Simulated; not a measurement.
**Equation of state of ZrRh**

```cif
data_structure
_symmetry_space_group_name_H-M 'Pm-3m'
_symmetry_Int_Tables_number 221
_cell_length_a 3.2950
_cell_length_b 3.2950
_cell_length_c 3.2950
_cell_angle_alpha 90.000
_cell_angle_beta 90.000
_cell_angle_gamma 90.000
_cell_volume 35.77
loop_
_atom_site_label
_atom_site_type_symbol
_atom_site_symmetry_multiplicity
_atom_site_Wyckoff_symbol
_atom_site_fract_x
_atom_site_fract_y
_atom_site_fract_z
_atom_site_occupancy
Zr1 Zr 1 b 0.50000 0.50000 0.50000 1
Rh1 Rh 1 a 0.00000 0.00000 0.00000 1
```

The runs use the primitive cell with vectors (3.295, 0.000, 0.000), (0.000, 3.295, 0.000), (0.000, 0.000, 3.295) Å, to which the k mesh refers.

The structure is cubic, space group Pm-3m (No. 221). The conventional cell has a = 3.295 Å, b = 3.295 Å, c = 3.295 Å, α = 90.00°, β = 90.00°, γ = 90.00°. Zr (site symmetry m-3m) has 8 Rh at 2.85 Å as nearest neighbours. Rh (site symmetry m-3m) is surrounded by 8 Zr at 2.85 Å.

The cell is COD entry 1523579, as deposited and not checked against the literature; nothing was relaxed.

Spin polarisation is left out, and whether a magnetic state lies lower isn't shown here.

Methods: DFT, PBE, all-electron LAPW, scalar-relativistic; DFT, PBE, PAW with the program's default frozen-core files, scalar-relativistic.

For LAPW: a Γ-centred 11×11×11 k mesh, Fermi–Dirac smearing of 0.05 eV, basis error target 1 meV/atom, no spin polarisation. PAW takes a cutoff of 420 eV at this cell. The runs share mesh, smearing and spin set-up. Plane-wave (PAW) pressures include the program's estimate of the Pulay term.

The cell above is scaled evenly, with fractional coordinates and shape held.

| V/V(cell) | V (Å³/atom) | P, LAPW (GPa) | P, PAW (GPa) | free energy over the lowest listed, PAW (meV/atom) |
| --- | --- | --- | --- | --- |
| 0.9500 | 16.993 | 9.45 | 9.46 | 25.6 |
| 0.9750 | 17.440 | 4.48 | 4.48 | 6.3 |
| 1.0000 | 17.887 | 0.10 | 0.10 | 0.0 |
| 1.0250 | 18.334 | -3.76 | -3.75 | 5.2 |
| 1.0500 | 18.781 | -7.14 | -7.14 | 20.5 |

Task: What do Birch–Murnaghan fits to the pressures give?

Result: LAPW: V0 = 17.90 Å³/atom, B0 = 164 GPa, B0′ = 4.1; PAW: V0 = 17.90 Å³/atom, B0 = 164 GPa, B0′ = 4.1.

PAW's V0 lies 0.00 % from the all-electron value and its B0 0.0 %. Symmetry fixes shape and coordinates here, so this is the relaxed modulus.

Time and hardware: 10 timed runs behind this (inputs of 2 atoms) took 3.7 to 31 s of wall time each (median 16 s), on one thread (processor not recorded). The program was a development build.
